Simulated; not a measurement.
The system is EuCo2As2.

```xyz
5
Lattice="-2.0119 2.0119 5.2085 2.0119 -2.0119 5.2085 2.0119 2.0119 -5.2085" Properties=species:S:1:pos:R:3 pbc="T T T"
Eu    0.0000    0.0000    0.0000
As    0.0000    0.0000    6.6661
As    0.0000    0.0000    3.7508
Co    2.0119    0.0000    2.6042
Co    0.0000    2.0119    2.6042
```

The cell is a database's computed one.

Base run:

| Quantity | Value |
| --- | --- |
| Program | unnamed code |
| Functional | PBE |
| Potentials or basis | built-in PAW |
| Cutoff | 420 eV (not typed: the program's choice for these potentials) |
| k mesh | 9 × 9 × 9 |
| Occupations | fermi-dirac, width 0.05 eV |
| Spin | no spin polarisation |

Its results: band gap on the k mesh none (metal or under the smearing width); pressure -2.7 GPa; largest force 0.615 eV/Å.

Question: The run is repeated on the same cell with these changes: spin from no spin polarisation to collinear spin, ferromagnetic start. What comes out?

Answer: Band gap on the k mesh none (metal or under the smearing width); pressure 1.5 GPa; net moment 8.40 μB per cell; site moments Eu +6.71; As -0.00; Co +0.73 μB; largest force 0.421 eV/Å.

Caveats: without U or exact exchange the f levels are misplaced, which can close gaps and shift moments and volumes; spin-orbit coupling is left out, which moves the levels of the heavy elements (some runs).

Run times: of two timed runs behind this (PBE single point; inputs of 5 atoms), the shorter took 23 s of wall time and the longer 76 s, on 2 threads of Arm Neoverse V1. Launch command: `dft run input.yaml --threads 2 --pin off --max-ram 5632MiB --backend cpu --events-out ev --progress --plain --runs-dir out`. The hosts were shared, and the program was a development build.
